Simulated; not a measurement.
AlGaN2: the effect of functional

Crystal: AlGaN2.

```
CELL_PARAMETERS angstrom
3.18667 0.00000 0.00000
-1.59334 2.75974 0.00000
0.00000 0.00000 5.16397
ATOMIC_POSITIONS crystal
Ga 0.66667 0.33333 0.49717
Al 0.00000 0.00000 0.99926
N 0.00000 0.00000 0.62816
N 0.66667 0.33333 0.11180
```

The cell comes from a database or a generator and needn't be the stable form of this composition.

The cell isn't the ideal one: volume scaled by 1.04.

Alike in all runs:

* Program: an electronic-structure code
* Task: single point
* Potentials or basis: built-in PAW
* k mesh: 10 × 10 × 5
* Occupations: fermi-dirac, width 0.05 eV
* Spin: no spin polarisation

```csv
functional,cutoff,gap on the mesh (eV),pressure (GPa),largest force (eV/Å)
r2SCAN,500 eV (not typed: the program's choice for these potentials),?,?,?
LDA,420 eV (not typed: the program's choice for these potentials),2.60,-11.7,0.17
PBEsol,420 eV (not typed: the program's choice for these potentials),2.53,-6.9,0.13
```

What does the run with functional r2SCAN give?

gap on the mesh 3.08 eV; pressure -7.7 GPa; largest force 0.08 eV/Å.

Caveats: odd divisions of the mesh miss points on the zone boundary, where band edges often lie, so the gap on the mesh can be too wide; the PAW data sets come from PBE, with cores solved anew for the run's functional, which leaves a small shift of forces and pressure.

Runs at the PBE level aren't shown here.

Wall times with 4 atoms in the input: LDA single point, 2.5 s; PBEsol single point, 2.6 s; r2SCAN single point, 5.7 s. They ran on one thread of Intel Xeon at 2.3 GHz. Launch command: `dft run input.yaml --threads 1 --pin off --max-ram 3584MiB --backend cpu --events-out ev --progress --plain --runs-dir out`. Each time covers all that its run computed. The hosts were shared, so the times are rough. The program was a development build.
